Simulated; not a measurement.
# SrGaSiH: what changed settings do

Aim: change settings of a sound input for SrGaSiH at random, sound and unsound, see how each run ends, and step back from each failure until it runs.

Computed with an electronic-structure code (DFT PBE, scalar-relativistic, plane waves, PAW for the reference; the trials change it, as their inputs show, unless a step's input says otherwise).

6 further runs of the same task are left out: 2 that didn't finish, 4 set aside as unsound or not needed.

## 1. The system as given

Symmetry: P3m1, No. 156, trigonal system. Conventional cell: a = 4.188 Å, b = 4.188 Å, c = 5.003 Å, α = 90.00°, β = 90.00°, γ = 120.00°. Sr (site symmetry 3m) has 3 H at 2.47 Å as nearest neighbours. Ga (site symmetry 3m) is surrounded by 1 H at 1.77 Å and 3 Si at 2.47 Å. Si (site symmetry 3m) has 3 Ga at 2.47 Å as nearest neighbours. H (site symmetry 3m) has 1 Ga at 1.77 Å and 3 Sr at 2.47 Å as nearest neighbours.

As a file:

```cif
data_structure
_symmetry_space_group_name_H-M 'P3m1'
_symmetry_Int_Tables_number 156
_cell_length_a 4.1881
_cell_length_b 4.1881
_cell_length_c 5.0025
_cell_angle_alpha 90.000
_cell_angle_beta 90.000
_cell_angle_gamma 120.000
_cell_volume 75.99
loop_
_atom_site_label
_atom_site_type_symbol
_atom_site_symmetry_multiplicity
_atom_site_Wyckoff_symbol
_atom_site_fract_x
_atom_site_fract_y
_atom_site_fract_z
_atom_site_occupancy
Sr1 Sr 1 a 0.00000 0.00000 0.00000 1
Ga1 Ga 1 c 0.66667 0.33333 0.54940 1
Si1 Si 1 b 0.33333 0.66667 0.44440 1
H1 H 1 c 0.66667 0.33333 0.90310 1
```

Source of the structure: the Crystallography Open Database. It is taken as it stands there.

## 2. The reference input

input.yaml

```yaml
crystal:
  lattice:
    - [4.1880995698, 0.0, 0.0]
    - [-2.0940497849, 3.627000621, 0.0]
    - [0.0, 0.0, 5.0025]
  atoms:
    - { symbol: Sr, position: [0.0, 0.0, 0.0] }
    - { symbol: Ga, position: [0.6666666667, 0.3333333333, 0.5494] }
    - { symbol: Si, position: [0.3333333333, 0.6666666667, 0.4444] }
    - { symbol: H, position: [0.6666666667, 0.3333333333, 0.9031] }
basis:
  ecutwfc: 420
kpoints:
  mp_grid: { grid: [6, 6, 4] }
hamiltonian:
  xc: pbe
scf:
  occupations: { method: gaussian, width: 0.1 }
output:
  forces: true
  stress: true
  eigenvalues: true
```

Its results, from an earlier run: -1995.1440 eV/atom at zero smearing, pressure 0.01 GPa, largest force 0.011 eV/Å, gap on the mesh 0.47 eV, in 7 SCF cycles and 6.4 s.

Settings here are deliberately varied, not converged. Energies are extrapolated to zero smearing. Many trials also carry a cap on SCF cycles, which stays when other changes are undone.

## 3. Trial 1

input.yaml, as its differences from that of step 2:

```diff
@@ -13,3 +13,3 @@
 kpoints:
-  mp_grid: { grid: [6, 6, 4] }
+  mp_grid: { grid: [3, 3, 2], shift: [0, 0, 0.5] }
 hamiltonian:
@@ -18,2 +18,3 @@
   occupations: { method: gaussian, width: 0.1 }
+  n_extra_bands: 20
 output:
```

Command:

```bash
$ dft run input.yaml --threads 1 --pin off --max-ram 1331MiB --backend cpu --events-out ev --progress --plain --runs-dir out
```

Output, cut to the lines that bear on the results:

```text
[...]
SCF converged after 7 iterations
Free energy (F): -7980.268260 eV
[...]
E sigma→0 (E₀):  -7980.268260 eV
Fermi energy:    8.103874 eV
[...]
--- Forces (eV/Å), atoms counted from 1 ---
  atom   1  Sr    -0.00000000     0.00000000    -0.02037507
  atom   2  Ga     0.00000000    -0.00000000     0.07376735
  atom   3  Si    -0.00000000     0.00000000     0.03153622
  atom   4  H     -0.00000000     0.00000000    -0.08496635
[...]
--- Stress (GPa, compression-positive) ---
        1.335312       0.000000       0.000000
        0.000000       1.335312      -0.000000
        0.000000      -0.000000      -2.525050
  P = ⅓ Tr σ = 0.0485 GPa (0.485 kbar)
--- Band table (eV) ---
[...]
```

Wall time 3.2 s (1 thread of an x86-64 CPU, shared host); peak memory 0.33 GiB.

The run converges in 7 SCF iterations on 4 irreducible k-points: energy 76.9 meV per atom above the reference, pressure 0.05 GPa, largest force 0.085 eV/Å, gap between the k-points 1.25 eV.

## 4. Trial 2

input.yaml, as its differences from that of step 2:

```diff
@@ -10,6 +10,5 @@
     - { symbol: H, position: [0.6666666667, 0.3333333333, 0.9031] }
-basis:
-  ecutwfc: 420
+basis: {}
 kpoints:
-  mp_grid: { grid: [6, 6, 4] }
+  mp_grid: { kspacing: 0.51 }
 hamiltonian:
@@ -18,2 +17,4 @@
   occupations: { method: gaussian, width: 0.1 }
+  mixing: { beta: 0.24, ndim: 4, q_tf: 1.8 }
+  max_iter: 83
 output:
```

Command:

```bash
$ dft run input.yaml --threads 1 --pin off --max-ram 1331MiB --backend cpu --events-out ev --progress --plain --runs-dir out
```

Output, cut to the lines that bear on the results:

```text
[...]
SCF converged after 6 iterations
Free energy (F): -7980.493797 eV
[...]
E sigma→0 (E₀):  -7980.493797 eV
Fermi energy:    7.953917 eV
[...]
--- Forces (eV/Å), atoms counted from 1 ---
  atom   1  Sr    -0.00000000     0.00000000    -0.02595651
  atom   2  Ga     0.00000000    -0.00000000     0.00502793
  atom   3  Si    -0.00000000     0.00000000     0.00887631
  atom   4  H     -0.00000000     0.00000000     0.01195996
[...]
--- Stress (GPa, compression-positive) ---
        0.348794       0.000000       0.000000
        0.000000       0.348794      -0.000000
        0.000000      -0.000000      -0.643402
  P = ⅓ Tr σ = 0.0181 GPa (0.181 kbar)
--- Band table (eV; the first three rows and the last of 9) ---
  k-point 0: bands = ["-27.3715", "-9.5028", "-9.3049", "-9.3049", "-6.9613", "-6.8897", "-6.8897", "-6.8552", "-6.8552", "-2.1772", "3.3737", "6.1400", "7.2663", "7.2663", "8.8029", "11.0630", "11.0630", "12.1880"]
[...]
```

Wall time 3.6 s (1 thread of an x86-64 CPU, shared host); peak memory 0.33 GiB.

The run converges in 6 SCF iterations on 9 irreducible k-points: energy 20.6 meV per atom above the reference, pressure 0.02 GPa, largest force 0.026 eV/Å, gap between the k-points 0.77 eV.

## 5. Trial 3

input.yaml, as its differences from that of step 2:

```diff
@@ -15,5 +15,5 @@
 hamiltonian:
-  xc: pbe
+  xc: pbesol
 scf:
-  occupations: { method: gaussian, width: 0.1 }
+  occupations: { method: gaussian, width: "0.02 Ry" }
 output:
```

Command:

```bash
$ dft run input.yaml --threads 1 --pin off --max-ram 1331MiB --backend cpu --events-out ev --progress --plain --runs-dir out
```

Output, cut to the lines that bear on the results:

```text
Warning: RAYON_NUM_THREADS=1 ignored (pool sized by the plan → 1); use --threads N
[...]
Pseudopotentials: kind: paw
Pseudopotential: Sr, paw, valence charge 10, recommended cutoff 420 eV (normal), Sr.paw
Pseudopotential: Ga, paw, valence charge 13, recommended cutoff 420 eV (normal), Ga.paw
Pseudopotential: Si, paw, valence charge 4, recommended cutoff 420 eV (normal), Si.paw
Pseudopotential: H, paw, valence charge 1, recommended cutoff 420 eV (normal), H.paw
Functional definition: PBEsol
[...]
Crystal: 4 atoms, lattice volume = 75.989 Å³
Basis set: ecut = 420 eV, 1475 PW (Γ), exchange–correlation on 60×60×72 points (8 copies of the dense FFT grid, shifted against one another)
Bands: 18, of which v1, the nominal top of the filled ones, is band 14 counted from 1 (13 counted from 0)
Symmetry: 6 space group operations
Space group: P3m1 (ITA 156), of the structure as read, at distance tolerance 4.2e-5 Å
[...]
SCF converged after 7 iterations
Free energy (F): -7874.359973 eV
[...]
E sigma→0 (E₀):  -7874.358464 eV
Entropy (-TS):   -0.003019 eV (-0.755 meV/atom)
Fermi energy:    7.928454 eV
[...]
--- Forces (eV/Å), atoms counted from 1 ---
  atom   1  Sr    -0.00000000     0.00000000    -0.02254755
  atom   2  Ga     0.00000000    -0.00000000     0.00586858
  atom   3  Si    -0.00000000     0.00000000     0.03701837
  atom   4  H     -0.00000000     0.00000000    -0.02030170
[...]
--- Stress (GPa, compression-positive) ---
       -2.257389      -0.000000       0.000000
       -0.000000      -2.257389      -0.000000
        0.000000      -0.000000      -2.623608
  P = ⅓ Tr σ = -2.3795 GPa (-23.795 kbar)
--- Band table (eV; the first three rows and the last of 24) ---
  k-point 0: bands = ["-27.3670", "-9.5135", "-9.3237", "-9.3237", "-7.0809", "-7.0146", "-7.0146", "-6.9773", "-6.9773", "-2.3079", "3.2912", "6.0017", "7.1341", "7.1341", "8.6565", "10.9193", "10.9193", "12.0363"]
[...]
```

It took 8.2 s on 1 thread of an x86-64 CPU, shared host; peak memory 0.38 GiB.

The run converges in 7 SCF iterations on 24 irreducible k-points: pressure -2.38 GPa, largest force 0.037 eV/Å, gap between the k-points 0.37 eV.

## 6. Trial 4

input.yaml, as its differences from that of step 2:

```diff
@@ -11,5 +11,5 @@
 basis:
-  ecutwfc: 420
+  ecutwfc: "15 Ry"
 kpoints:
-  mp_grid: { grid: [6, 6, 4] }
+  mp_grid: { kspacing: 0.38 }
 hamiltonian:
@@ -18,2 +18,4 @@
   occupations: { method: gaussian, width: 0.1 }
+  n_extra_bands: 0
+  max_iter: 56
 output:
```

Command:

```bash
$ dft run input.yaml --threads 1 --pin off --max-ram 1331MiB --backend cpu --events-out ev --progress --plain --runs-dir out
```

Output:

```text
Error: inconsistent input (scf.n_extra_bands, scf.occupations.method): n_bands = 14 leaves no empty band above the 14 bands per channel that the deck's 28 electrons occupy, and the occupations search for the Fermi level (a smearing at a finite width, or tetrahedra): a level found among occupied bands alone can fill a metal as an insulator; raise scf.n_extra_bands until at least 15 bands are solved (omitted, it auto-derives to 18) (see scf.n_extra_bands in the input reference)
```

Run time: 0.19 s. Hardware: 1 thread, shared host; peak memory 0.08 GiB.

The program refuses the input.

## 7. Trial 4, with the band count set back

input.yaml, as its differences from that of step 6:

```diff
@@ -18,3 +18,2 @@
   occupations: { method: gaussian, width: 0.1 }
-  n_extra_bands: 0
   max_iter: 56
```

Command:

```bash
$ dft run input.yaml --threads 1 --pin off --max-ram 1331MiB --backend cpu --events-out ev --progress --plain --runs-dir out
```

Output, cut to the lines that bear on the results:

```text
Warning: basis.ecutwfc = 204.08539684490998 eV is below the records' recommended 420 eV, and the density's cutoff is lower with it unless basis.ecutrho_ratio is high enough to keep the records' density cutoff: compare with a run at a higher cutoff
Warning: RAYON_NUM_THREADS=1 ignored (pool sized by the plan → 1); use --threads N
[...]
Pseudopotentials: kind: paw
Pseudopotential: Sr, paw, valence charge 10, recommended cutoff 420 eV (normal), Sr.paw
Pseudopotential: Ga, paw, valence charge 13, recommended cutoff 420 eV (normal), Ga.paw
Pseudopotential: Si, paw, valence charge 4, recommended cutoff 420 eV (normal), Si.paw
Pseudopotential: H, paw, valence charge 1, recommended cutoff 420 eV (normal), H.paw
Functional definition: PBE
[...]
Crystal: 4 atoms, lattice volume = 75.989 Å³
Basis set: ecut = 204.08539684490998 eV, 515 PW (Γ), exchange–correlation on 40×40×48 points (8 copies of the dense FFT grid, shifted against one another)
[...]
SCF iter   7: F=-7972.843690 eV  HF=-7972.843690 eV  |F-HF|=2.27e-8  |Δ(HF+E_count)|=   3.19e-7  Δρ=6.83e-6  dr2=4.09e-8  ethr=3.57e-10  ⟨swp⟩=6.1  Hψ=1545  notcnv=0
[...]
SCF converged after 7 iterations
Free energy (F): -7972.843690 eV
[...]
E sigma→0 (E₀):  -7972.843689 eV
Entropy (-TS):   -0.000001 eV (-0.000 meV/atom)
Fermi energy:    8.160028 eV
[...]
--- Forces (eV/Å), atoms counted from 1 ---
  atom   1  Sr    -0.00000000     0.00000000    -0.04767810
  atom   2  Ga     0.00000000    -0.00000000    -0.14416854
  atom   3  Si    -0.00000000     0.00000000    -0.03209215
  atom   4  H     -0.00000000     0.00000000     0.22397257
[...]
--- Stress (GPa, compression-positive) ---
        0.259933      -0.000000       0.000000
        0.000000       0.259933      -0.000000
        0.000000      -0.000000       0.068400
  P = ⅓ Tr σ = 0.1961 GPa (1.961 kbar)
--- Band table (eV; the first three rows and the last of 17) ---
  k-point 0: bands = ["-27.5228", "-10.7148", "-10.7148", "-10.5591", "-10.5068", "-10.5068", "-9.6073", "-9.4001", "-9.4001", "-2.2569", "3.3442", "6.0928", "7.2486", "7.2486", "8.6854", "11.0882", "11.0882", "12.2073"]
[...]
```

Run time: 2.9 s. Hardware: 1 thread of an x86-64 CPU, shared host; peak memory 0.31 GiB.

The run converges in 7 SCF iterations on 17 irreducible k-points: energy 1.93 eV per atom above the reference, pressure 0.20 GPa, largest force 0.224 eV/Å, gap between the k-points 0.58 eV. It warns that the cutoff lies under the recommended one.

## 8. Summary of the trials

```
trial                                             keys drawn  first outcome        set back  last run, energy against the reference (per atom)  its CPU time
    1                           the band count, the k-points      converged            none                                           76.9 meV         3.1 s
    2      the wavefunction cutoff, the k-points, the mixing      converged            none                                           20.6 meV         3.4 s
    3                        the occupations, the functional      converged            none                                                n/a         8.1 s
    4  the band count, the wavefunction cutoff, the k-points        refused  the band count                                            1.93 eV         2.8 s
```

Of the 4 drawn inputs in this table 3 converged at once. Energies (at zero smearing) are compared only where functional, U, dispersion, potentials, charge, fields and number of atoms are the reference's. Settings here are deliberately varied, not converged.
